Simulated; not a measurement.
The calculation used an electronic-structure code, DFT PBE, scalar-relativistic, plane waves, PAW. All cells share a 420 eV cutoff and Γ-centred k meshes spaced at most about 0.3 Å⁻¹ (about 0.25 or finer for metals, 2π included). No spin polarisation.

Temperature and zero-point effects are left out.

Problem. Order these relaxed structures of BaGe3 by energy, lowest first, with the energy over the lowest of them.
A.

```
Ba Ge
1.0
     6.92667    0.00000    0.00000
    -3.46333    5.99867    0.00000
     0.00000    0.00000    4.99576
Ba Ge
2 6
Direct
  0.66667 0.33333 0.25000
  0.33333 0.66667 0.75000
  0.87200 0.74401 0.75000
  0.25599 0.12800 0.75000
  0.87200 0.12800 0.75000
  0.12800 0.25599 0.25000
  0.74401 0.87200 0.25000
  0.12800 0.87200 0.25000
```

B.

```
Ba Ge
1.0
     4.63879    0.00000    0.00000
     0.00000    4.63879    0.00000
     0.00000    0.00000    4.63879
Ba Ge
1 3
Direct
  0.00000 0.00000 0.00000
  0.00000 0.50000 0.50000
  0.50000 0.00000 0.50000
  0.50000 0.50000 0.00000
```

C.

```
Ba Ge
1.0
    -2.33201    2.33201    4.62224
     2.33201   -2.33201    4.62224
     2.33201    2.33201   -4.62224
Ba Ge
1 3
Direct
  0.00000 0.00000 0.00000
  0.50000 0.50000 0.00000
  0.25000 0.75000 0.50000
  0.75000 0.25000 0.50000
```

Solution. A (0 meV/atom), B (333 meV/atom), C (391 meV/atom). Forms: A Ni3Sn (D0_19) type, P6_3/mmc; B Cu3Au (L1_2) type, Pm-3m; C TiAl3 (D0_22) type, I4/mmm. Counting Ge atoms around Ba (those within 1.25 times the shortest such distance or 1.15 times the sum of covalent radii): A has Ba 12; B has Ba 12; C has Ba 12. Origin: A, reached from a Materials Project cell; B and C, invented.

Cells relaxed within their symmetry can be saddle points. Some candidate types were left out of the draw beforehand, so a known form may be missing.
